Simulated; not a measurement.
SbAs:

```
Sb As
1.0
     2.03271    1.17359    3.71659
    -2.03271    1.17359    3.71659
     0.00000   -2.34718    3.71659
Sb As
1 1
Direct
  0.77090 0.77090 0.77090
  0.22910 0.22910 0.22910
```

The cell is a database's computed one.

Below is the output of the program for this cell. Logs are shortened: lines on timing, memory, paths and dates and some standing lists are left out, and cuts for length are marked.

```text
Warning: RAYON_NUM_THREADS=1 ignored (pool sized by the plan → 1); use --threads N
LAPW: plane waves up to 7.438 Å⁻¹, error target 4.0e-3 eV per atom; small_component_spin mean_spin; As in spheres of 1.319 Å, 23 of its electrons in bands, Dirac shells []; Sb in spheres of 1.410 Å, 23 of its electrons in bands, Dirac shells [] (how accurate: hamiltonian.pseudopotentials.lapw.basis_error, Limitations)
Engine: dft, x86_64-unknown-linux-gnu
Pseudopotentials: kind: all_electron
Pseudopotential: Sb, LAPW, valence charge 23, lapw/all_electron/scalar/gaussian/Sb, Koelling and Harmon's equation, gaussian nucleus
Pseudopotential: As, LAPW, valence charge 23, lapw/all_electron/scalar/gaussian/As, Koelling and Harmon's equation, gaussian nucleus
Functional definition: PBE
  parameter kappa = 0.804
  parameter beta = 0.06672455060314922
  exchange = pbe_x(kappa = kappa, mu = beta*pi^2/3)
  correlation = pbe_c(beta = beta)
Crystal: 2 atoms, lattice volume = 53.197 Å³
Basis set: ecut = 210.7588729111242 eV, 375 PW (Γ), FFT grids on a1−a3, a2−a3, a3, exchange–correlation at level 2
Bands: 28, of which v1, the nominal top of the filled ones, is band 23 counted from 1 (22 counted from 0)
Symmetry: 6 space group operations
Space group: R3m (ITA 160), of the structure as read, at distance tolerance 3.8e-5 Å
k-points: 19 of 125 (time reversal used)
Non-local potential: Sb, projectors of the file, none
Non-local potential: As, projectors of the file, none
Initial density: superposition of atomic densities (chi_scale 0.1, normalization cell, long waves kept (reshape's long-wave potential 0.00 eV rms))
Initial wavefunctions: plane waves of lowest kinetic energy (no species holds an atomic orbital)
Functional: x = pbe(κ = 0.804, μ = 0.2195149727645171), c = pbe(β = 0.06672455060314922)
iter 1 solved again at ethr=6.34e-4 eV; its pass at ethr=1.00e-1 eV (dr2=2.92e-1 eV) is discarded
SCF iter   1: F=—  HF=-237892.234734 eV  |F-HF|=—  |Δ(HF+E_count)|=         —  Δρ=1.87e-2  dr2=2.92e-1  ethr=6.34e-4  ⟨swp⟩=2.3  Hψ=3378  notcnv=0
preconditioner: auto → none  [insulator: Δε(μ)=0.161 eV  Ē_g=10.193 eV  σ=0.020 eV  W_gap=0.97  n_scr=14 (ndim 8)  ℏωp=16.1 eV  f_vac=0.021  D(μ)=0.16/eV (n_scr^D=0)  ε∞_Penn≈3.5]
SCF iter   2: F=—  HF=-237892.188952 eV  |F-HF|=—  |Δ(HF+E_count)|=   4.58e-2  Δρ=8.39e-3  dr2=4.57e-2  ethr=6.34e-4  ⟨swp⟩=2.3  Hψ=1641  notcnv=0
SCF iter   3: F=—  HF=-237892.176216 eV  |F-HF|=—  |Δ(HF+E_count)|=   1.27e-2  Δρ=4.53e-3  dr2=1.03e-2  ethr=9.93e-5  ⟨swp⟩=2.0  Hψ=1636  notcnv=0
iter 4 solved again at ethr=1.73e-6 eV; its pass at ethr=2.25e-5 eV (dr2=7.97e-4 eV) is discarded
SCF iter   4: F=—  HF=-237892.176356 eV  |F-HF|=—  |Δ(HF+E_count)|=         —  Δρ=1.31e-3  dr2=7.97e-4  ethr=1.73e-6  ⟨swp⟩=2.0  Hψ=2653  notcnv=0
the basis was enlarged: its passes take 52.4 KiB over the memory plan, 1 of 1 planned eigensolver slots
SCF iter   5: F=—  HF=-237892.176210 eV  |F-HF|=—  |Δ(HF+E_count)|=   1.45e-4  Δρ=2.12e-4  dr2=2.15e-5  ethr=1.73e-6  ⟨swp⟩=2.0  Hψ=1550  notcnv=0
SCF iter   6: F=—  HF=-237892.176220 eV  |F-HF|=—  |Δ(HF+E_count)|=   9.10e-6  Δρ=3.10e-5  dr2=4.06e-7  ethr=4.66e-8  ⟨swp⟩=2.7  Hψ=1562  notcnv=0
SCF iter   7: F=-237892.176220 eV  HF=-237892.176220 eV  |F-HF|=2.60e-8  |Δ(HF+E_count)|=   2.36e-8  Δρ=7.95e-6  dr2=2.67e-8  ethr=8.82e-10  ⟨swp⟩=2.9  Hψ=1605  notcnv=0
SCF 1 converged in 7 iterations: F = -237892.176220 eV  dr2 = 2.67e-8
SCF converged after 7 iterations
Free energy (F): -237892.176220 eV
Harris-Foulkes:  -237892.176220 eV  (|F-HF|=2.60e-8)
Internal energy: -237892.175743 eV  (E = F + TS)
E sigma→0 (E₀):  -237892.175981 eV
Entropy (-TS):   -0.000477 eV (-0.239 meV/atom)
Fermi energy:    11.806816 eV
--- Per-component energies (eV) ---
  E_band       = -2195.430898
  E_kinetic    = 248768.575962
  E_xc         = -6925.226629
  E_electrostatic = -479735.525075  (all electrons and nuclei)
  E_smearing   = -0.000477  (= −TS)
  E_closure    = 0.000000  (closes the sum)
  E_atoms      = -237883.323395  (free atoms, spherical and without spin; not in F)
  Σ components = -237892.176220   (vs F -237892.176220, Δ=0.00e0)
  Basis errors (estimates in eV, not in F): energy 1.6e-3 per atom: plane waves 1.5e-3 (8.9e-4 summed), levels above the bands 7.6e-135, relativity 2.6e-7, radial functions 1.3e-4, core shells 1.2e-8; eigenvalues (radial functions only) 9.3e-6; not estimated: angular momenta, meshes, grids; target (lapw.basis_error) 4.0e-3; muffin-tin radii As 1.319 Å, Sb 1.410 Å
--- Forces (eV/Å), atoms counted from 1 ---
  atom   1  Sb     0.00000000    -0.00000000    -0.03904138
  atom   2  As     0.00000000     0.00000000     0.03903533
  max |Σ_I F_I| component: 6.05e-6 eV/Å
--- Stress (GPa, compression-positive) ---
        1.540482       0.000000      -0.000000
        0.000000       1.540482      -0.000000
       -0.000000      -0.000000      -0.596749
  P = ⅓ Tr σ = 0.8281 GPa (8.281 kbar)
--- Band table (eV; the first three rows and the last of 19) ---
  k-point 0: bands = ["-173.9001", "-132.9731", "-117.2755", "-117.2755", "-117.2651", "-85.9511", "-85.9511", "-85.9255", "-24.3124", "-24.3124", "-24.3026", "-24.3026", "-24.2975", "-17.7682", "-17.7682", "-17.7403", "-17.7403", "-17.7338", "-1.9196", "6.1210", "9.3968", "9.8568", "9.8568", "13.5651", "14.5179", "14.5179", "17.7546", "17.7546"]
  k-point 1: bands = ["-173.9001", "-132.9731", "-117.2755", "-117.2755", "-117.2651", "-85.9511", "-85.9511", "-85.9255", "-24.3122", "-24.3120", "-24.3025", "-24.3025", "-24.2972", "-17.7690", "-17.7653", "-17.7414", "-17.7411", "-17.7317", "-1.4653", "4.7692", "9.3641", "9.6521", "10.1310", "13.2643", "13.7121", "13.8529", "16.9110", "17.4675"]
  k-point 2: bands = ["-173.9001", "-132.9731", "-117.2755", "-117.2755", "-117.2651", "-85.9511", "-85.9511", "-85.9255", "-24.3120", "-24.3113", "-24.3024", "-24.3023", "-24.2969", "-17.7706", "-17.7607", "-17.7431", "-17.7423", "-17.7283", "-0.2272", "2.4532", "9.2989", "9.3955", "10.8796", "11.8785", "12.3834", "12.8961", "18.4385", "19.9029"]
  k-point 18: bands = ["-173.9001", "-132.9731", "-117.2755", "-117.2755", "-117.2651", "-85.9511", "-85.9511", "-85.9255", "-24.3122", "-24.3119", "-24.3023", "-24.3021", "-24.2970", "-17.7701", "-17.7661", "-17.7404", "-17.7391", "-17.7305", "-0.3645", "2.6700", "7.4253", "9.3464", "10.5030", "13.4947", "13.5081", "15.7060", "18.2220", "19.7309"]
```

**Question.** What input gives this log?

**Answer.** Single point with PBE, no spin polarisation. The files as run (others can give the same):

input.yaml
```yaml
crystal:
  lattice:
    - [2.0327141219, 1.1735880455, 3.7165943]
    - [-2.0327141219, 1.1735880455, 3.7165943]
    - [0.0, -2.3471760909, 3.7165943]
  atoms:
    - { symbol: Sb, position: [0.77090159, 0.77090159, 0.77090159] }
    - { symbol: As, position: [0.22910041, 0.22910041, 0.22910041] }
kpoints:
  mp_grid: { grid: [5, 5, 5] }
scf:
  occupations: { method: fermi_dirac, width: 0.02 }
hamiltonian:
  xc: pbe
  pseudopotentials: { kind: all_electron, lapw: { basis_error: 0.004 } }
output:
  forces: true
  stress: true
  eigenvalues: true
```

Potentials or basis: all-electron LAPW, scalar-relativistic.
Command:
```console
$ dft run input.yaml --threads 1 --pin off --max-ram 3072MiB --backend cpu --events-out ev --progress --plain --runs-dir out
```

Caveat: spin-orbit coupling is left out, which moves the levels of the heavy elements; an odd mesh through Γ misses points on the zone boundary, where band edges often lie.

The PBE single point behind this (2 atoms in its input) needed 13 s (wall time) on one thread of Intel Xeon at 2.5 GHz (Skylake/Cascade Lake), with a peak memory of 0.27 GiB. The host was shared, and the program was a development build.
